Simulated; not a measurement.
# ¹⁷O NMR of the central transition in WO₃

Cell: a Materials Project structure (computed, not necessarily an observed phase), atoms as given.

Space group Pnma (No. 62); a = 5.3402, b = 7.4675, c = 5.2380 Å.

| site | Wyckoff | site symmetry | x | y | z |
| --- | --- | --- | --- | --- | --- |
| W | 4a | -1 | 0.5000 | 0.0000 | 0.5000 |
| O5 | 8d | 1 | 0.7825 | 0.4640 | 0.7161 |
| O13 | 4c | .m. | 0.9917 | 0.2500 | 0.0717 |

One atom of each set is listed.

The numbers come from a DFT calculation (PBE, plane waves and PAW, with spin–orbit coupling, 420 eV cutoff, Γ-centred 4×3×4 k-points, Fermi–Dirac smearing 0.02 eV).

¹⁷O has I = 5/2 and Q = -25.58 mb (Pyykkö 2018); at 11.7 T its Larmor frequency is ν₀ = 67.6 MHz. Only the quadrupole interaction is simulated: positions count from each site's isotropic chemical shift, and J coupling is left out, as are shift anisotropy and dipolar coupling, which fast spinning averages.

**Question.** Simulate the second-order pattern (fast magic-angle spinning, Gaussian broadening 0.03 kHz) of site O5 (2 W at 1.91 Å, angle 158°).

**Answer.** The calculation gives C_Q = -1.79 MHz and η = 0.05, so ν_Q = 0.268 MHz and the centre of gravity lies at -4.20 ppm (-0.284 kHz).

(offset (kHz), height): (-0.7353, 0), (-0.7058, 3), (-0.6763, 5), (-0.6468, 6), (-0.6172, 6), (-0.5877, 6), (-0.5582, 6), (-0.5287, 7), (-0.4992, 7), (-0.4697, 18), (-0.4402, 72), (-0.4106, 66), (-0.3811, 49), (-0.3516, 43), (-0.3221, 41), (-0.2926, 40), (-0.2631, 41), (-0.2336, 42), (-0.2041, 46), (-0.1745, 53), (-0.1450, 70), (-0.1155, 100), (-0.0860, 40), (-0.0565, 1)

At O5 V_zz points along the line of its two bonds (within 1°).

Run time: a run of the calculation behind this (16 atoms in its input) took 4.5 min of wall time on one thread of Arm Neoverse V1. Launch command: `dft run input.yaml --threads 1 --pin off --max-ram 2560MiB --backend cpu --events-out ev --progress --plain --runs-dir out`. The host was shared with other jobs. The program was a development build.
